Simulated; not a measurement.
**CuF2 (P2_1/c): equation of state**

The task here is to estimate one member of a computed series from the others.

Method: DFT r²SCAN, scalar-relativistic, plane waves, PAW.

The runs add the D3(BJ) dispersion term to the functional named.

## Starting point

Symmetry: P2_1/c, No. 14, monoclinic system. Conventional cell: a = 3.314 Å, b = 4.515 Å, c = 5.293 Å, α = 90.00°, β = 120.77°, γ = 90.00°. Cu (site symmetry -1) is surrounded by 4 F at 1.90 to 1.91 Å. F (site symmetry 1) has 2 Cu at 1.90 to 1.91 Å as nearest neighbours.

As a file:

```
CELL_PARAMETERS angstrom
2.74429 0.00000 -4.52576
0.00000 4.51498 0.00000
3.88382 0.00000 4.57884
ATOMIC_POSITIONS crystal
Cu 0.00000 0.00000 0.00000
Cu 0.50000 0.50000 0.00000
F 0.83519 0.30199 0.12495
F 0.16481 0.80199 0.37505
F 0.66481 0.69801 0.37505
F 0.33519 0.19801 0.12495
Cu 0.50000 0.00000 0.50000
Cu 0.00000 0.50000 0.50000
F 0.33519 0.30199 0.62495
F 0.66481 0.80199 0.87505
F 0.16481 0.69801 0.87505
F 0.83519 0.19801 0.62495
```

This cell comes from an earlier session at r²SCAN: 11.341 Å³/atom at 0.02 GPa, on a 6×6×4 mesh. The large moments point both ways and cancel.

Volume factors to run: 0.980, 1.020, 0.960, 1.040.

The first run:

Contents of input.yaml:

```yaml
crystal:
  lattice:
    - [2.725867503, 0.0, -4.4953813541]
    - [0.0, 4.4846737732, 0.0]
    - [3.8577513463, 0.0, 4.5481125407]
  atoms:
    - { symbol: Cu, position: [0.0, 0.0, 0.0], spin: 0.82 }
    - { symbol: Cu, position: [-0.5, 0.5, 0.0], spin: -0.82 }
    - { symbol: F, position: [-0.1648057771, 0.3019933552, 0.124951445] }
    - { symbol: F, position: [0.1648057771, 0.8019933552, 0.375048555] }
    - { symbol: F, position: [-0.3351942239, 0.6980066442, 0.3750485552] }
    - { symbol: F, position: [-0.6648057761, 0.1980066442, 0.1249514448] }
    - { symbol: Cu, position: [0.5, 0.0, 0.5], spin: -0.82 }
    - { symbol: Cu, position: [0.0, 0.5, 0.5], spin: 0.82 }
    - { symbol: F, position: [0.3351942239, 0.3019933558, 0.6249514448] }
    - { symbol: F, position: [0.6648057761, 0.8019933558, 0.8750485552] }
    - { symbol: F, position: [0.1648057771, 0.6980066448, 0.875048555] }
    - { symbol: F, position: [-0.1648057771, 0.1980066448, 0.624951445] }
basis:
  ecutwfc: 500
  ecutrho_ratio: 4
kpoints:
  mp_grid: { grid: [6, 6, 4] }
hamiltonian:
  xc: r2scan
  dispersion: d3bj
scf:
  occupations: { method: gaussian, width: 0.05 }
output:
  forces: true
  stress: true
  eigenvalues: true
  populations: true
magnetization:
  spin_polarized: true
relax:
  f_tol: 0.01
  max_steps: 40
  cell: { stress_tol: 0.1, fix: [volume] }
```

The run is started by

```console
> dft run input.yaml --threads 8 --pin off --max-ram 22528MiB --backend cpu --events-out ev --progress --plain --runs-dir out
```

Among the steps run: At 0.980 of the relaxed volume; Scaling the volume by 1.020; Scaling the volume by 0.960; At 1.040 of the relaxed volume.

One of the session's tables, all rows but one given; the rest of the session is left out.

It belongs to the step «Energy and pressure against volume». 

```
volume (Å³/atom)  energy (meV/atom)  pressure (GPa)  gap (eV)
          10.888               5.24            3.83      1.25
          11.114               1.29            1.91      1.29
          11.341               0.00            0.02      1.34
          11.568                  ?               ?         ?
          11.795               4.32           -2.86      1.45
```

**Question.** Estimate the row for volume (Å³/atom) = 11.568.

Worked estimate for «energy (meV/atom)». A straight line through the neighbours (11.341, 0.00) and (11.795, 4.32) gives 0.00 + (4.32 − 0.00) × (11.568 − 11.341) / (11.795 − 11.341) = 2.16; a parabola fitted to 3 rows on both sides gives 1.01.

As computed: energy (meV/atom): 1.15; pressure (GPa): -1.59; gap (eV): 1.39. In «energy (meV/atom)» the line misses by +1.01 and the parabola by -0.14.

Caveats from the session: Warnings in the runs' records: dispersion damping borrowed, stability check not made.

Time and hardware: 5 of the runs behind this (inputs of 12 atoms) took 2.3 to 6.4 min of wall time each (median 3.3 min), on 8 threads of Intel Xeon at 2.5 GHz (Skylake/Cascade Lake). The hosts were shared with other jobs. The program was a development build.
